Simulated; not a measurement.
Calculated ⁷⁹Br nuclear quadrupole resonance for WSBr4

Cell: a COD entry, its atoms then relaxed with PBE in this cell.

Space group P2_1/c (No. 14); a = 9.6420, b = 6.0240, c = 12.7760 Å, β = 109.17°.

```csv
site,Wyckoff,site symmetry,x,y,z
W,4e,1,0.7633,0.0593,0.9558
S,4e,1,0.6110,0.2821,0.9828
Br9,4e,1,0.6056,0.7857,0.8285
Br13,4e,1,0.9930,0.2446,0.0776
Br17,4e,1,0.8066,0.2351,0.7962
Br21,4e,1,0.7912,0.7891,0.1068
```

One atom of each set is listed.

All values are calculated (DFT, PBE, plane waves and PAW, scalar-relativistic, 420 eV cutoff, Γ-centred 3×5×3 k-points, Fermi–Dirac smearing 0.02 eV), not measured.

⁷⁹Br: I = 3/2, Q = 308.7 mb (year-2017 value). Static lattice, zero field.

Problem. At which frequencies do the ⁷⁹Br NQR lines lie?

Solution. For I = 3/2 there is one line, ν = (|C_Q|/2)(1 + η²/3)^½.

| site | atoms | V_zz (10²¹ V/m²) | C_Q (MHz) | η | line frequencies (MHz) |
| --- | --- | --- | --- | --- | --- |
| Br9 | 4 | 28.8 | 215 | 0.13 | 107.9 |
| Br13 | 4 | 26.6 | 198 | 0.47 | 102.7 |
| Br17 | 4 | 27.5 | 205 | 0.33 | 104.4 |
| Br21 | 4 | 27.6 | 206 | 0.28 | 104.4 |

Problem. And for ⁸¹Br (I = 3/2, Q = 257.9 mb) on Br9?

Solution. C_Q scales with Q to 180 MHz, with lines at 90.1 MHz.

At Br9, Br13, Br17 and Br21 V_zz points along its bond to W (within 5°) in each case.

Without spin–orbit coupling the gradients at and beside W can be off by some per cent, at some sites by more.

The relaxation (7 steps) took 4.3 min of wall time (4.2 min of CPU time) and 1.6 GiB at its peak, on 1 thread of Intel Xeon 6975P-C (Granite Rapids) (x86_64; 48 cores open to the job, memory cap 3.0 GiB, no GPU), a shared host with a load of 0.3 a core.
